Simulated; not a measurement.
## Yb: the effect of fixed moment

The system is Yb.

```
Yb
1.0
     3.87990    0.00000    0.00000
    -1.93995    3.36009    0.00000
     0.00000    0.00000    6.38590
Yb
2
Direct
  0.66667 0.33333 0.75000
  0.33333 0.66667 0.25000
```

This isn't the form of Yb at room conditions, which is fcc.

Alike in all runs:

```yaml
Program: an electronic-structure code
Task: single point
Functional: PBE
Potentials_or_basis: built-in PAW
Cutoff: "420 eV (not typed: the program's choice for these potentials)"
k_mesh: 7 × 7 × 4
Occupations: fermi-dirac, width 0.05 eV
```

```tsv
fixed moment	spin	starting moments	energy over the lowest run (meV/atom)	pressure (GPa)
0	collinear spin, program default start	-	0.0	-2.2
0.5	collinear spin, ferromagnetic start	[0.25, 0.25] μB	9.5	-2.2
1	collinear spin, ferromagnetic start	[0.5, 0.5] μB	57.3	-2.2
1.5	collinear spin, ferromagnetic start	[0.75, 0.75] μB	122.9	-2.3
2	collinear spin, ferromagnetic start	[1.0, 1.0] μB	203.5	-2.2
2.5	collinear spin, ferromagnetic start	[1.25, 1.25] μB	306.7	-2.4
3	collinear spin, ferromagnetic start	[1.5, 1.5] μB	433.6	-2.6
4	collinear spin, ferromagnetic start	[2.0, 2.0] μB	?	?
```

Problem. What does the run with fixed moment 4 give?

Solution. Energy over the lowest run 834.6 meV/atom; pressure -2.9 GPa.

Worked out: A parabola through the other rows of the energy over the lowest run, of slope 359 meV/atom per unit of fixed moment there, extrapolates to 750.0 meV/atom, against the run's 834.6. A parabola through the other rows of the pressure, of slope -0.495 GPa per unit of fixed moment there, extrapolates to -3.0 GPa, against the run's -2.9.

Caveats: the total moment is fixed, so each spin has its own Fermi level; the thresholds are loose for stress.

Run times: 8 timed runs behind this (PBE single point; inputs of 2 atoms) needed 5.8 to 13 s of wall time each (median 8.5 s), on 2 threads of Arm Neoverse V1. Launch command: `dft run input.yaml --threads 2 --pin off --max-ram 5632MiB --backend cpu --events-out ev --progress --plain --runs-dir out`. The hosts were shared, so the times are rough. The program was a development build.
